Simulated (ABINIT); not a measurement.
Runs of ABINIT 10.8.3 (patched build) on GaAs. The structure is hexagonal, space group P6_3mc (No. 186). Conventional cell: a = 3.994 Å, b = 3.994 Å, c = 6.586 Å, α = 90.00°, β = 90.00°, γ = 120.00°. Around As (site symmetry 3m) lie 4 Ga at 2.45 to 2.46 Å. Ga (site symmetry 3m) is surrounded by 4 As at 2.45 to 2.46 Å. Measurements of this composition are mostly on another form, of space group No. 216.

```tsv
task	level	potentials or basis	k mesh	gap on the mesh (eV)	pressure (GPa)	largest force (eV/Å)
band structure	LDA-PZ	JTH PAW LDA v2.0 sp	8 × 8 × 4	0.25	-2.3	-
band structure	revPBE	JTH PAW PBE v2.0 sp	8 × 8 × 4	(b)	4.3	(a)
band structure	WC	JTH PAW PBE v2.0 sp	8 × 8 × 4	0.36	-0.2	0.01
single point	LDA	JTH PAW LDA v2.0	6 × 6 × 3	0.23	-2.5	0.01
```

Alike in all rows: no spin polarisation; cell as given; cutoff (eV) 463; smearing fermi-dirac 0.05 eV.

Task: Estimate the missing entries.

Result: (a) 0.02; (b) 0.57.

Caveats: this set keeps more shells in the core, which shifts pressures and gaps (some runs); the PAW data sets were made with another functional, which shifts forces and pressure a little (some runs).

A k mesh can miss the band edges, and the runs leave out spin-orbit coupling on As, Ga.

The runs don't all hold the same shells in valence.

Runs at the PBE level aren't shown here.

Wall time of the runs with 4 atoms in the input: LDA single point, 33 s; LDA-PZ band structure, 81 s; revPBE band structure, 1.7 min; WC band structure, 1.8 min. They ran on one thread of Arm Neoverse V2. Launch command: `abinit run.abi > log 2>&1`. This isn't a like-for-like benchmark. The hosts were shared with other jobs, which can slow a run.
